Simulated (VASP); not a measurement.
Crystal: SnAu (Yuanjiangite).

```
Au Sn
1.0
     4.31400    0.00000    0.00000
    -2.15700    3.73603    0.00000
     0.00000    0.00000    5.51200
Au Sn
2 2
Direct
  0.00000 0.00000 0.50000
  0.00000 0.00000 0.00000
  0.66667 0.33333 0.75000
  0.33333 0.66667 0.25000
```

```yaml
Program: VASP 6.6.1
Task: single point
Functional: PBE
Potentials_or_basis: VASP PAW PBE potentials, release 64 (Au, Sn_d)
Cutoff: 520 eV
k_mesh: 7 × 7 × 5
Occupations: fermi-dirac, width 0.05 eV
Spin: no spin polarisation
```

On this cell: pressure 6.5 GPa; largest force under 0.003 eV/Å; band gap on the k mesh none (metal or under the smearing width).

The same run follows on a disturbed copy (atoms moved at random, drawn with an rms of 0.05 Å):

```
CELL_PARAMETERS angstrom
4.31400 0.00000 0.00000
-2.15700 3.73603 0.00000
0.00000 0.00000 5.51200
ATOMIC_POSITIONS crystal
Au 0.99946 0.00419 0.50192
Au 0.00633 0.00263 0.99302
Sn 0.65308 0.32338 0.74895
Sn 0.33270 0.66819 0.25574
```

**Question.** What does the disturbed cell give?

**Answer.** The energy (extrapolated to zero smearing) moves by +8.0 meV/atom; pressure 6.7 GPa; largest force 0.688 eV/Å; band gap on the k mesh none (metal or under the smearing width).

Forces on the atoms (eV/Å):
```
Au  -0.123 -0.168 -0.491
Au  -0.212 -0.165  0.633
Sn   0.294  0.306  0.039
Sn   0.041  0.026 -0.180
```

Stress tensor (GPa, compression positive):
```
 6.66  0.46 -0.03
 0.46  5.58 -0.04
-0.03 -0.04  7.84
```

Timing: of two timed runs behind this (PBE single point; inputs of 4 atoms), the shorter took 38 s of wall time and the longer 2.6 min, on one MPI rank of Intel Xeon Platinum 8488C (Sapphire Rapids). Launch command: `mpirun -np 1 vasp_std > vasp.out`. The hosts were shared with other jobs, which can slow a run.
